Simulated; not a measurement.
Li:

```
Li
1.0
    -1.75465    1.75465    1.75465
     1.75465   -1.75465    1.75465
     1.75465    1.75465   -1.75465
Li
1
Direct
  0.00000 0.00000 0.00000
```

Base run:

| Item | Value |
| --- | --- |
| Program | unnamed code |
| Functional | r2SCAN |
| Potentials or basis | all-electron LAPW, scalar-relativistic |
| Cutoff | 67 eV (chosen from the basis error) |
| Basis error allowed | 0.001 eV/atom |
| k mesh | 11 × 11 × 11 |
| Occupations | fermi-dirac, width 0.05 eV |
| Spin | no spin polarisation |

Its results: pressure -0.3 GPa.

Question: The run is repeated on the same cell with these changes: functional from r2SCAN to LDA. What comes out?

Answer: Pressure -1.6 GPa.

Time and hardware: of two timed runs behind this, the shorter took 0.78 s of wall time and the longer 1.1 s, on one thread of Arm Neoverse V2. The hosts were shared, so the times are rough. The program was a development build.
